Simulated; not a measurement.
**RbBiS2: the cell at several levels of theory**

Aim: relax RbBiS2 in the database structure with PBE, r2SCAN and PBEsol and see how far the functionals disagree on the cell.

The runs shown are made with an electronic-structure code. PAW datasets, plane waves, zero pressure. Calculated at 0 K for a non-magnetic cell.

## 1. Starting point

It is trigonal, R-3m (No. 166); a = 4.155 Å, c = 23.142 Å in the conventional setting, 28.84 Å³ an atom. Around Rb lie 6 S at 3.33 Å; around Bi lie 6 S at 2.86 Å; around S lie 3 Bi at 2.86 Å and 3 Rb at 3.33 Å.

The structure in full:

Space group R-3m:H (No. 166). a = 4.155 Å, b = 4.155 Å, c = 23.142 Å, α = 90.00°, β = 90.00°, γ = 120.00°
```csv
atom,site,symmetry,x,y,z
Rb,3b,-3m,0.3333,0.6667,0.1667
Bi,3a,-3m,0.0000,0.0000,0.0000
S,6c,3m,0.6667,0.3333,0.0672
```

## 2. PBE: cell and atoms

Input file input.yaml:

```yaml
crystal:
  lattice:
    - [2.0777462497, 1.1995873565, 7.7138507883]
    - [-2.0777462497, 1.1995873565, 7.7138507883]
    - [0.0, -2.3991747131, 7.7138507883]
  atoms:
    - { symbol: Rb, position: [0.5, 0.5, 0.5] }
    - { symbol: Bi, position: [0.0, 0.0, 0.0] }
    - { symbol: S, position: [0.73384964, 0.73384964, 0.73384964] }
    - { symbol: S, position: [0.26615036, 0.26615036, 0.26615036] }
kpoints:
  mp_grid: { grid: [6, 6, 6] }
hamiltonian:
  xc: pbe
scf:
  occupations: { method: fermi_dirac, width: 0.02 }
relax:
  f_tol: 0.005
  cell: {}
```

Launch:

```console
$ dft run input.yaml --threads 2 --pin off --max-ram 2211MiB --backend cpu --events-out ev --progress --plain --runs-dir out
```

Log:

```text
Warning: RAYON_NUM_THREADS=2 ignored (pool sized by the plan → 2); use --threads N
basis.fft_grid_basis auto: the FFT boxes are laid along the combinations [[1, 0, -1], [0, 1, -1], [0, 0, 1]] of the cell's own vectors, 4.155, 4.155 and 8.078 Å long. The dense box has 30×30×54 points. Along the cell's own vectors, as sized, it would have 54×54×54, 3.24 times as many. Of the 12 symmetry operations that the crystal satisfies within crystal.symmetry.tolerance (time reversal apart; of a slab, those that keep its plane) the dense box along the cell's own vectors carries 12, and the one as laid loses 8 of those. basis.fft_grid_basis: typed keeps the cell's own vectors: state it where this run's energies or levels are differenced outside the engine with another run's, or held beside a run that keeps those vectors.
Engine: dft, aarch64-unknown-linux-gnu
Pseudopotentials: kind: paw
Pseudopotential: Rb, paw, valence charge 9, recommended cutoff 420 eV (normal), Rb.paw
Pseudopotential: Bi, paw, valence charge 15, recommended cutoff 420 eV (normal), Bi.paw
Pseudopotential: S, paw, valence charge 6, recommended cutoff 420 eV (normal), S.paw
Functional definition: PBE
  parameter kappa = 0.804
  parameter beta = 0.06672455060314922
  exchange = pbe_x(kappa = kappa, mu = beta*pi^2/3)
  correlation = pbe_c(beta = beta)
Crystal: 4 atoms, lattice volume = 115.358 Å³
Basis set: ecut = 420 eV, 2221 PW (Γ), FFT grids on a1−a3, a2−a3, a3, exchange–correlation on 60×60×108 points (8 copies of the dense FFT grid, shifted against one another)
Bands: 22, of which v1, the nominal top of the filled ones, is band 18 counted from 1 (17 counted from 0)
Symmetry: 12 space group operations
Space group: R-3m (ITA 166), of the structure as read, at distance tolerance 4.9e-5 Å
k-points: 32 of 216
Non-local potential: Rb, projectors of the file, l = 0: 3, l = 1: 2, l = 2: 2
Non-local potential: Bi, projectors of the file, l = 0: 2, l = 1: 2, l = 2: 2, l = 3: 2
Non-local potential: S, projectors of the file, l = 0: 2, l = 1: 2, l = 2: 2
PAW form: soft (Blöchl's): semilocal exchange-correlation on the pseudo side does not see the compensation charge
PAW one-centre angular grid: Rb, 110 points (default); XC on 64 Gauss nodes
PAW one-centre angular grid: Bi, 590 points (default); XC on 64 Gauss nodes
PAW one-centre angular grid: S, 110 points (default); XC on 64 Gauss nodes
Initial density: superposition of atomic densities (neutral atoms: chi_scale 0, normalization atom), corrected by the library's trained network
Initial wavefunctions: pseudopotential atomic-orbital guess
Functional: x = pbe(κ = 0.804, μ = 0.2195149727645171), c = pbe(β = 0.06672455060314922)
SCF iter   1: F=—  HF=-17471.157193 eV  |F-HF|=—  |Δ(HF+E_count)|=         —  Δρ=7.50e-4  dr2=4.10e-4  ethr=1.77e-3  ⟨swp⟩=7.3  Hψ=3747  notcnv=0
preconditioner: auto → Resta (q_TF=auto, 2.247 Å⁻¹)  ε∞=4.0  [insulator: Δε(μ)=1.397 eV  Ē_g=9.853 eV  σ=0.020 eV  W_gap=1.00  n_scr=28 (ndim 8)  ℏωp=16.9 eV  f_vac=0.035  D(μ)=0.00/eV (n_scr^D=0)  ε∞_Penn≈4.0]
SCF iter   2: F=—  HF=-17471.155831 eV  |F-HF|=—  |Δ(HF+E_count)|=   1.36e-3  Δρ=4.33e-4  dr2=1.48e-4  ethr=1.14e-6  ⟨swp⟩=3.0  Hψ=1791  notcnv=0
SCF iter   3: F=—  HF=-17471.155970 eV  |F-HF|=—  |Δ(HF+E_count)|=   1.38e-4  Δρ=1.23e-4  dr2=1.68e-5  ethr=4.12e-7  ⟨swp⟩=2.0  Hψ=1248  notcnv=0
SCF iter   4: F=—  HF=-17471.156023 eV  |F-HF|=—  |Δ(HF+E_count)|=   5.33e-5  Δρ=5.25e-5  dr2=2.39e-6  ethr=4.67e-8  ⟨swp⟩=2.0  Hψ=1077  notcnv=0
SCF iter   5: F=—  HF=-17471.156024 eV  |F-HF|=—  |Δ(HF+E_count)|=   4.02e-7  Δρ=1.86e-5  dr2=3.55e-7  ethr=6.63e-9  ⟨swp⟩=2.0  Hψ=1230  notcnv=0
SCF iter   6: F=-17471.156024 eV  HF=-17471.156024 eV  |F-HF|=4.37e-11  |Δ(HF+E_count)|=   1.47e-7  Δρ=3.58e-6  dr2=1.92e-8  ethr=2.78e-10  ⟨swp⟩=5.0  Hψ=2899  notcnv=0
SCF 1 converged in 6 iterations: F = -17471.156024 eV  dr2 = 1.92e-8
relax step   1: F+E_penalty+E_count = -17471.15602373 eV  Δ(F+E_penalty+E_count) = +0.000e0 eV  max|allowed force component| = 9.528e-2 eV/Å  Δτ_max = 0.0000 Å  P = +1.014 GPa  Ω = 115.358 Å³  (6 SCF iters, dr2 threshold 1.00e-7 eV, accepted)
Crystal: 4 atoms, lattice volume = 118.403 Å³
Basis set: ecut = 420 eV, 2293 PW (Γ), FFT grids on a1−a3, a2−a3, a3, exchange–correlation on 60×60×108 points (8 copies of the dense FFT grid, shifted against one another)
Initial density: handed on by an earlier stage of this run
Initial wavefunctions: those handed on with the density
iter 1 solved again at ethr=1.54e-5 eV; its pass at ethr=3.10e-3 eV (dr2=5.53e-3 eV) is discarded
SCF iter   1: F=—  HF=-17471.161042 eV  |F-HF|=—  |Δ(HF+E_count)|=         —  Δρ=1.06e-3  dr2=5.44e-3  ethr=1.54e-5  ⟨swp⟩=1.8  Hψ=4167  notcnv=0
preconditioner: auto → Resta (q_TF=auto, 2.237 Å⁻¹)  ε∞=4.0  [insulator: Δε(μ)=1.382 eV  Ē_g=9.706 eV  σ=0.020 eV  W_gap=1.00  n_scr=28 (ndim 8)  ℏωp=16.7 eV  f_vac=0.038  D(μ)=0.00/eV (n_scr^D=0)  ε∞_Penn≈4.0]
SCF iter   2: F=—  HF=-17471.159984 eV  |F-HF|=—  |Δ(HF+E_count)|=   1.06e-3  Δρ=4.22e-4  dr2=6.50e-4  ethr=1.51e-5  ⟨swp⟩=2.0  Hψ=871  notcnv=0
SCF iter   3: F=—  HF=-17471.159916 eV  |F-HF|=—  |Δ(HF+E_count)|=   6.79e-5  Δρ=2.02e-4  dr2=8.77e-5  ethr=1.80e-6  ⟨swp⟩=2.0  Hψ=883  notcnv=0
SCF iter   4: F=—  HF=-17471.159980 eV  |F-HF|=—  |Δ(HF+E_count)|=   6.36e-5  Δρ=5.31e-5  dr2=4.34e-6  ethr=2.44e-7  ⟨swp⟩=2.8  Hψ=1214  notcnv=0
SCF iter   5: F=-17471.159984 eV  HF=-17471.159983 eV  |F-HF|=4.75e-7  |Δ(HF+E_count)|=   3.39e-6  Δρ=1.47e-5  dr2=2.89e-7  ethr=1.11e-9  ⟨swp⟩=4.0  Hψ=3316  notcnv=0
SCF 2 converged in 5 iterations: F = -17471.159984 eV  dr2 = 2.89e-7
relax step   2: F+E_penalty+E_count = -17471.15998365 eV  Δ(F+E_penalty+E_count) = -3.960e-3 eV  max|allowed force component| = 1.545e-1 eV/Å  Δτ_max = 0.0192 Å  P = -0.444 GPa  Ω = 118.403 Å³  energy of the carried Pulay correction = -2.498e-4 eV  (5 SCF iters, dr2 threshold 4.00e-7 eV, accepted)
Crystal: 4 atoms, lattice volume = 118.192 Å³
Basis set: ecut = 420 eV, 2281 PW (Γ), FFT grids on a1−a3, a2−a3, a3, exchange–correlation on 60×60×108 points (8 copies of the dense FFT grid, shifted against one another)
iter 1 solved again at ethr=1.48e-6 eV; its pass at ethr=3.10e-3 eV (dr2=5.32e-4 eV) is discarded
SCF iter   1: F=—  HF=-17471.163725 eV  |F-HF|=—  |Δ(HF+E_count)|=         —  Δρ=5.82e-4  dr2=5.27e-4  ethr=1.48e-6  ⟨swp⟩=2.6  Hψ=4114  notcnv=0
preconditioner: auto → Resta (q_TF=auto, 2.238 Å⁻¹)  ε∞=3.9  [insulator: Δε(μ)=1.352 eV  Ē_g=9.769 eV  σ=0.020 eV  W_gap=1.00  n_scr=28 (ndim 8)  ℏωp=16.7 eV  f_vac=0.038  D(μ)=0.00/eV (n_scr^D=0)  ε∞_Penn≈3.9]
SCF iter   2: F=—  HF=-17471.163619 eV  |F-HF|=—  |Δ(HF+E_count)|=   1.05e-4  Δρ=2.93e-4  dr2=1.36e-4  ethr=1.46e-6  ⟨swp⟩=2.0  Hψ=813  notcnv=0
SCF iter   3: F=—  HF=-17471.163604 eV  |F-HF|=—  |Δ(HF+E_count)|=   1.55e-5  Δρ=6.35e-5  dr2=7.83e-6  ethr=3.79e-7  ⟨swp⟩=2.0  Hψ=828  notcnv=0
SCF iter   4: F=—  HF=-17471.163603 eV  |F-HF|=—  |Δ(HF+E_count)|=   1.42e-6  Δρ=1.91e-5  dr2=6.56e-7  ethr=2.17e-8  ⟨swp⟩=2.0  Hψ=1000  notcnv=0
SCF iter   5: F=-17471.163603 eV  HF=-17471.163603 eV  |F-HF|=1.89e-8  |Δ(HF+E_count)|=   3.52e-7  Δρ=6.95e-6  dr2=5.94e-8  ethr=1.11e-9  ⟨swp⟩=5.0  Hψ=2836  notcnv=0
SCF 3 converged in 5 iterations: F = -17471.163603 eV  dr2 = 5.94e-8
relax step   3: F+E_penalty+E_count = -17471.16360290 eV  Δ(F+E_penalty+E_count) = -3.619e-3 eV  max|allowed force component| = 2.516e-2 eV/Å  Δτ_max = 0.0249 Å  P = -0.062 GPa  Ω = 118.192 Å³  energy of the carried Pulay correction = -2.327e-4 eV  (5 SCF iters, dr2 threshold 4.00e-7 eV, accepted)
Crystal: 4 atoms, lattice volume = 117.870 Å³
Basis set: ecut = 420 eV, 2251 PW (Γ), FFT grids on a1−a3, a2−a3, a3, exchange–correlation on 60×60×108 points (8 copies of the dense FFT grid, shifted against one another)
iter 1 solved again at ethr=4.56e-7 eV; its pass at ethr=3.10e-3 eV (dr2=1.64e-4 eV) is discarded
SCF iter   1: F=—  HF=-17471.163888 eV  |F-HF|=—  |Δ(HF+E_count)|=         —  Δρ=1.63e-4  dr2=1.44e-4  ethr=4.56e-7  ⟨swp⟩=2.7  Hψ=4318  notcnv=0
preconditioner: auto → Resta (q_TF=auto, 2.239 Å⁻¹)  ε∞=3.9  [insulator: Δε(μ)=1.369 eV  Ē_g=9.772 eV  σ=0.020 eV  W_gap=1.00  n_scr=28 (ndim 8)  ℏωp=16.8 eV  f_vac=0.037  D(μ)=0.00/eV (n_scr^D=0)  ε∞_Penn≈3.9]
SCF iter   2: F=—  HF=-17471.163860 eV  |F-HF|=—  |Δ(HF+E_count)|=   2.74e-5  Δρ=8.73e-5  dr2=2.62e-5  ethr=3.99e-7  ⟨swp⟩=2.0  Hψ=803  notcnv=0
SCF iter   3: F=—  HF=-17471.163878 eV  |F-HF|=—  |Δ(HF+E_count)|=   1.79e-5  Δρ=2.40e-5  dr2=1.56e-6  ethr=7.27e-8  ⟨swp⟩=2.0  Hψ=835  notcnv=0
SCF iter   4: F=—  HF=-17471.163878 eV  |F-HF|=—  |Δ(HF+E_count)|=   1.21e-7  Δρ=7.54e-6  dr2=9.41e-8  ethr=4.33e-9  ⟨swp⟩=2.0  Hψ=941  notcnv=0
SCF iter   5: F=-17471.163878 eV  HF=-17471.163878 eV  |F-HF|=2.75e-9  |Δ(HF+E_count)|=   3.47e-8  Δρ=2.43e-6  dr2=8.14e-9  ethr=1.10e-10  ⟨swp⟩=5.0  Hψ=2807  notcnv=0
SCF 4 converged in 5 iterations: F = -17471.163878 eV  dr2 = 8.14e-9
relax step   4: F+E_penalty+E_count = -17471.16387807 eV  Δ(F+E_penalty+E_count) = -2.752e-4 eV  max|allowed force component| = 8.068e-4 eV/Å  Δτ_max = 0.0052 Å  P = -0.004 GPa  Ω = 117.870 Å³  energy of the carried Pulay correction = -2.065e-4 eV  (5 SCF iters, dr2 threshold 3.96e-8 eV, accepted)
Basis set: ecut = 420 eV, 2251 PW (Γ), FFT grids on a1−a3, a2−a3, a3, exchange–correlation on 60×60×120 points (8 copies of the dense FFT grid, shifted against one another)
Initial wavefunctions: pseudopotential atomic-orbital guess (no wavefunctions were taken with the density)
iter 1 solved again at ethr=9.12e-8 eV; its pass at ethr=3.10e-3 eV (dr2=3.28e-5 eV) is discarded
SCF iter   1: F=—  HF=-17471.163937 eV  |F-HF|=—  |Δ(HF+E_count)|=         —  Δρ=7.03e-5  dr2=1.95e-7  ethr=9.12e-8  ⟨swp⟩=3.8  Hψ=6033  notcnv=0
preconditioner: auto → Resta (q_TF=auto, 2.239 Å⁻¹)  ε∞=3.9  [insulator: Δε(μ)=1.368 eV  Ē_g=9.771 eV  σ=0.020 eV  W_gap=1.00  n_scr=28 (ndim 8)  ℏωp=16.8 eV  f_vac=0.037  D(μ)=0.00/eV (n_scr^D=0)  ε∞_Penn≈3.9]
SCF iter   2: F=—  HF=-17471.164032 eV  |F-HF|=—  |Δ(HF+E_count)|=   9.53e-5  Δρ=3.54e-5  dr2=4.58e-8  ethr=5.41e-10  ⟨swp⟩=2.1  Hψ=1183  notcnv=0
SCF iter   3: F=—  HF=-17471.164078 eV  |F-HF|=—  |Δ(HF+E_count)|=   4.58e-5  Δρ=2.09e-6  dr2=8.81e-10  ethr=1.27e-10  ⟨swp⟩=2.3  Hψ=1152  notcnv=0
SCF iter   4: F=—  HF=-17471.164078 eV  |F-HF|=—  |Δ(HF+E_count)|=   1.35e-7  Δρ=2.50e-7  dr2=7.16e-11  ethr=2.45e-12  ⟨swp⟩=2.1  Hψ=1092  notcnv=0
SCF iter   5: F=-17471.164078 eV  HF=-17471.164078 eV  |F-HF|=1.31e-10  |Δ(HF+E_count)|=  7.64e-11  Δρ=9.25e-8  dr2=1.15e-11  ethr=1.00e-12  ⟨swp⟩=5.0  Hψ=2737  notcnv=0
SCF 5 converged in 5 iterations: F = -17471.164078 eV  dr2 = 1.15e-11
relax step   5: F+E_penalty+E_count = -17471.16407794 eV  Δ(F+E_penalty+E_count) = -1.999e-4 eV  max|allowed force component| = 7.673e-4 eV/Å  Δτ_max = 0.0000 Å  P = -0.005 GPa  Ω = 117.870 Å³  stress off target by 7.29e-3 GPa  SCF on the basis re-selected at this cell (its energy is not comparable with the rows above)  (5 SCF iters)
basis re-selected at this cell: Δ(F+E_penalty+E_count) = -1.999e-4 eV, ΔP = -0.001 GPa vs the last step (what re-selecting the basis moved, of the pressure what is left beyond the Pulay correction that the steps carried, after the strain that the cell walked since its last selection, with what the two solves' SCF thresholds leave and, on support functions, any second-order correction that the steps lacked; it is no measure of the basis error at this ecutwfc). The dense FFT grid was sized anew with the basis: this SCF ran on 30×30×60 points, the steps before it on 30×30×54, so part of this shift can come from that change (see relax.cell in the input reference). This SCF's stress stands 7.29e-3 GPa from its target on what of the cell is left free (relax.cell.stress_tol is 5.00e-2 GPa) and its largest allowed force component is 7.67e-4 eV/Å (relax.f_tol is 5.00e-3 eV/Å): within both
SCF converged after 5 iterations
Free energy (F): -17471.164078 eV
Harris-Foulkes:  -17471.164078 eV  (|F-HF|=1.31e-10)
Internal energy: -17471.164078 eV  (E = F + TS)
E sigma→0 (E₀):  -17471.164078 eV
Fermi energy:    6.347258 eV
--- Per-component energies (eV) ---
  E_band       = -213.373920
  E_kinetic    = 706.301185
  E_local      = -2652.248671  (includes V_loc(G=0)·N_el)
  E_nonlocal   = 792.574371
  E_hartree    = 864.955341
  E_xc         = -477.562775
  E_vxc        = -457.578115  (∫ρ·V_xc dr)
  E_paw        = -14480.931218  (= ΣΔE_a)
  E_vpaw       = -332.332974  (= ΣTr[D̂ρ^β])
  E_aug_tail   = -0.000435  (compensation charges beyond the density's cutoff)
  E_ewald      = -2224.251877
  E_smearing   = -0.000000  (= −TS)
  E_closure    = 0.000000  (closes the sum)
  Σ components = -17471.164078   (vs F -17471.164078, Δ=0.00e0)
--- Forces (eV/Å), atoms counted from 1 ---
  atom   1  Rb     0.00000000     0.00000000    -0.00000000
  atom   2  Bi     0.00000000    -0.00000000     0.00000000
  atom   3  S     -0.00000000    -0.00000000     0.00076732
  atom   4  S      0.00000000     0.00000000    -0.00076732
  max |Σ_I F_I| component: 5.92e-31 eV/Å
--- Stress (GPa, compression-positive) ---
       -0.003702       0.000000       0.000000
        0.000000      -0.003702       0.000000
        0.000000       0.000000      -0.007288
  P = ⅓ Tr σ = -0.0049 GPa (-0.049 kbar)
--- Relaxed structure (4 steps of the walk, 4 accepted, 1 SCFs on fresh bases) ---
  F+E_penalty+E_count = -17471.16407794 eV   max|allowed force component| = 7.673e-4 eV/Å   (the final SCF, on the basis selected at the relaxed cell)
  cell:  # Å, volume = 117.8703 Å³
    - [2.096899440357471, 1.2106454563372422, 7.738529059710665]
    - [-2.096899440357471, 1.2106454563372422, 7.738529059710665]
    - [-1.7493980628798615e-33, -2.4212909127246443, 7.738529059702818]
  atoms:
    - { symbol: Rb, position: [0.49999999999999994, 0.49999999999999994, 0.5000000000000001] }
    - { symbol: Bi, position: [-1.1244212025853566e-19, -1.1244212025853559e-19, -1.1244212025619233e-19] }
    - { symbol: S, position: [0.7338262807839137, 0.7338262807839137, 0.7338262807839139] }
    - { symbol: S, position: [0.26617371921608624, 0.26617371921608624, 0.2661737192160863] }
```

Wall time 20 s (2 threads of Arm Neoverse N1, shared host); peak memory 0.42 GiB.

The path of the relaxation:

```tsv
step	energy change (meV/atom)	largest force (eV/Å)	pressure (GPa)	volume (Å³/atom)
1	0.0	0.0953	1.01	28.839
2	-1.0	0.1545	-0.44	29.601
3	-1.9	0.0252	-0.06	29.548
4	-2.0	0.0008	0.00	29.468
5	-2.0	0.0008	0.00	29.468
```

Step 5 solves the same cell on a plane-wave basis chosen anew, so the energy can jump there without a move.

The table lists every geometry solved, with passes on a fresh basis, whose energies don't compare exactly with the rows above.

|  | before | after | change |
| --- | --- | --- | --- |
| a (Å) | 4.155 | 4.194 | +0.92 % |
| c (Å) | 23.142 | 23.216 | +0.32 % |
| volume (Å³/atom) | 28.839 | 29.468 | +2.18 % |
| shortest distance (Å) | 2.859 | 2.880 | +0.73 % |
| space group | R-3m | R-3m | same |

[end of part 1 of 3]
